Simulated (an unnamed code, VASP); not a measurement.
# SiRu: VASP beside the unnamed code

```xyz
2
Lattice="2.9369 0.0000 0.0000 0.0000 2.9369 0.0000 0.0000 0.0000 2.9369" Properties=species:S:1:pos:R:3 pbc="T T T"
Si    1.4684    1.4684    1.4684
Ru    0.0000    0.0000    0.0000
```

Alike in both runs: functional PBE; k mesh 14 × 14 × 14; occupations fermi-dirac, width 0.15 eV; no spin polarisation.

The unnamed code relaxed the structure, and its values are those at the end. VASP's run is a single point on that final structure, the one shown.

|  | VASP | unnamed code |
| --- | --- | --- |
| version | VASP 6.6.1 | unnamed code |
| potentials or method | VASP PAW PBE potentials, release 64 (Si, Ru_pv) | scalar-relativistic, plane waves, PAW |
| plane-wave cutoff (eV) | 520 | 420 |
| valence electrons in the cell | 18 | 20 |

The unnamed code gave:

| Item | Value |
| --- | --- |
| gap on the k mesh at the Fermi level (eV) | none |
| pressure (GPa) | 0.0 |

Task: Which values does VASP return?

Result: gap on the k mesh at the Fermi level (eV): none; pressure (GPa): -0.1.

A gap of «none» marks a metal or a gap that the smearing closes. The two sets of potentials don't hold the same shells in valence.
